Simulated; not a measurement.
**MnCrSeS: a fit and a missing row**

MnCrSeS, R3m, a = 3.651 Å, c = 17.962 Å. The structure is a Materials Project entry; whether it is the stable form wasn't checked. The program: PBE, PAW, 420 eV, Γ-centred 12×12×12 mesh on 4 atoms, Gaussian smearing 0.10 eV; collinear spin, largest moment 4.0 μB. Shape and atoms are relaxed at each volume; pressure is positive in compression.

```
V (Å³/atom) P (GPa)
     16.245     4.61
     16.763     2.12
     17.281     0.00
     17.800    -1.84
     18.318        ?
```

Problem. Take V0 = 17.281 Å³/atom, fit the third-order Birch–Murnaghan form to the other rows, and predict the missing pressure.

Solution. With the Eulerian strain f = ½[(V0/V)^(2/3) − 1] and y = P/[3f(1 + 2f)^(5/2)], the form is the line y = B0 + 1.5 B0 (B0′ − 4) f. Rows (f, y): 0.02104, 65.9; 0.01025, 65.5; -0.00977, 66.0. Means f = 0.007173, y = 65.800; Σ(Δf)² = 0.0004888, ΣΔfΔy = -0.002925; the slope is their ratio. y = 65.84 − 5.984 f GPa, so B0 = 65.8 GPa and B0′ = 4 + 2 × (-5.984)/(3 × 65.84) = 3.94. At V = 18.318, f = -0.01905, y = 65.95 and P = -3.42 GPa. The run gave -3.41 GPa, so the fit is 0.01 GPa too low, within twice the rms miss on the fitted rows (0.008 GPa). The form still works here, 33 % of the fitted range beyond its end.

Moments started parallel, and an antiferromagnetic order may lie lower.

Cost: 5 runs of about 16 core-minutes in all, on AMD EPYC 9R45 (Zen 5) (shared hosts).